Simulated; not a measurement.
Point defect: Sn interstitial in SnS

These are results of DFT PBE, scalar-relativistic, plane waves, PAW, not measurements. Run with 420 eV cutoff, 2×2×2 k-mesh, Gaussian smearing of 0.01 eV, collinear spin in charge +1, +3 alone.

Host crystal, relaxed:

```
Sn S
1.0
    11.44744    0.00000    0.00000
     0.00000    4.02226    0.00000
     0.00000    0.00000    4.45657
Sn S
4 4
Direct
  0.62153 0.25000 0.36950
  0.37847 0.75000 0.63050
  0.87847 0.75000 0.86950
  0.12153 0.25000 0.13050
  0.34985 0.25000 0.02261
  0.65015 0.75000 0.97739
  0.15015 0.75000 0.52261
  0.84985 0.25000 0.47739
```

Supercell of 32 atoms, rows in host cell vectors: 0 0 2; 0 -2 -1; 1 0 0. Atoms relax at the host's cell, keeping the symmetry that the supercell leaves at the site. The cell is small, so energies carry finite-size errors of tenths of an eV. The host's Kohn–Sham gap is 0.93 eV. Atoms are taken from and returned to the elements' standard states. Charged cells are corrected for image charges with the computed static dielectric tensor (mean 29.9) and aligned with the host's potential at far atoms (alignment terms reach 1.32 eV). No band-filling term is added, and the Fermi level counts from the host's valence band top.

Starting moments were lost in some runs.

Defect: Sn interstitial at (0.042, 0.250, 0.650) of the host cell.

Problem. What is the formation energy of the neutral defect?

Solution. 2.66 eV.

Problem. Does the neutral defect carry a moment, and how do its surroundings relax?

Solution. The neutral run had no spin polarisation, so a moment wasn't tested. The nearest neighbours before are 1 S at 2.33 Å, 1 Sn at 2.33 Å, 2 S at 2.43 Å, 1 Sn at 2.49 Å; after relaxation the atoms near the site are 1 S at 2.52 Å, 2 Sn at 2.97 Å, 1 Sn at 2.99 Å; the largest move is 0.92 Å.

Problem. Charges +3, +2, +1, 0 were computed. Which is stable where in the gap?

Solution. Among the charges computed the stable one is +2 at the valence band top, changing to +1 at 0.64 eV, changing to 0 at 0.90 eV. In charge +3 the extra carrier would gain by moving to a band edge of the host, so it isn't bound in the gap. In charge +3, +1, 0 the cell has partly filled bands: a level of the defect may be part filled, the carrier may sit in the host's bands, or levels may cross between the k points, so transitions that involve it are doubtful. Other sites of the defect weren't tried. Levels between neighbouring charges: (+3/+2) -0.06 eV, (+2/+1) 0.64 eV, (+1/0) 0.90 eV.

Cost: 7 of the runs behind this (inputs of 2 to 33 atoms) took 6.6 s to 6.9 min of wall time each (median 4.8 min), on 1 to 10 threads of Arm Neoverse V1 or Intel Xeon Platinum 8259CL (Skylake/Cascade Lake), where recorded. For example: PBE single point (32 atoms), 17 s on 4 threads; PBE relaxation (4 runs, 33 atoms), 4.8 to 6.9 min each on 4 threads. Launch command of the longest: `dft run input.yaml --threads 4 --pin off --max-ram 10240MiB --backend cpu --events-out ev --progress --plain --runs-dir out`. Each time covers all that its run computed. Some machines were shared, and the program was a development build.
